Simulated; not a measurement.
Bi on an As site in AlAs

Computed with DFT PBE, scalar-relativistic, plane waves, PAW. Run with 420 eV cutoff, 2×2×2 k-mesh, shifted by half a step, Gaussian smearing of 0.01 eV, collinear spin in charge +1, -1 alone.

Host crystal, relaxed:

```xyz
2
Lattice="0.0000 2.8640 2.8640 2.8640 0.0000 2.8640 2.8640 2.8640 0.0000" Properties=species:S:1:pos:R:3 pbc="T T T"
Al    0.0000    0.0000    0.0000
As    4.2959    4.2959    4.2959
```

Supercell of 32 atoms, rows in host cell vectors: 1 -3 1; 1 1 -3; 1 1 1. Atoms relax at the host's cell from a start displaced at random by 0.05 Å near the defect, so other minima may exist. The cell is small, so energies carry finite-size errors of tenths of an eV. The host's Kohn–Sham gap is 1.50 eV. Atoms are taken from and returned to the elements' standard states. Charged cells are corrected for image charges with the computed static dielectric tensor (mean 11.6) and aligned with the host's potential at far atoms (alignment terms reach 0.25 eV; the program doubts the alignment in some charges, where it is up to 0.25 eV). No band-filling term is added, and the Fermi level counts from the host's valence band top.

Spin-orbit coupling is left out, which matters for the bands and energies of heavy elements.

Defect: Bi on an As site set at (0.750, 0.750, 0.750) of the host cell. Before relaxation its nearest neighbours are 4 Al at 2.48 Å.

```tsv
charge	E_f at the valence band top (eV)	over the neutral state (eV)	moment (μB)	largest move (Å)	atoms near the site
+1	1.82	0.25	0.50	0.24	3 Al at 2.71 Å, 1 Al at 2.73 Å
0	1.57	0.00	0.00	0.19	4 Al at 2.67 Å
-1	3.46	1.89	0.50	0.20	4 Al at 2.68 Å
```

Among the charges computed the stable one is 0 at the valence band top and stays so across the gap. In charge +1, -1 the extra carrier would gain by moving to a band edge of the host, so it isn't bound in the gap. In charge +1, -1 the cell has partly filled bands: a level of the defect may be part filled, the carrier may sit in the host's bands, or levels may cross between the k points, so transitions that involve it are doubtful. Fractional moments come from partly filled bands of the small cell.

Run times: 7 of the runs behind this took 1.9 s to 7.3 min of wall time each (median 23 s), on 1 to 4 threads of Arm Neoverse V1 (where recorded). Of these: PBE single point, 13 s on 4 threads; PBE relaxation (3 runs), 2 to 7.3 min each on 4 threads. Launch command of the longest: `dft run input.yaml --threads 4 --pin off --max-ram 10240MiB --backend cpu --events-out ev --progress --plain --runs-dir out`. Each time covers all that its run computed. Some machines were shared, and the program was a development build.
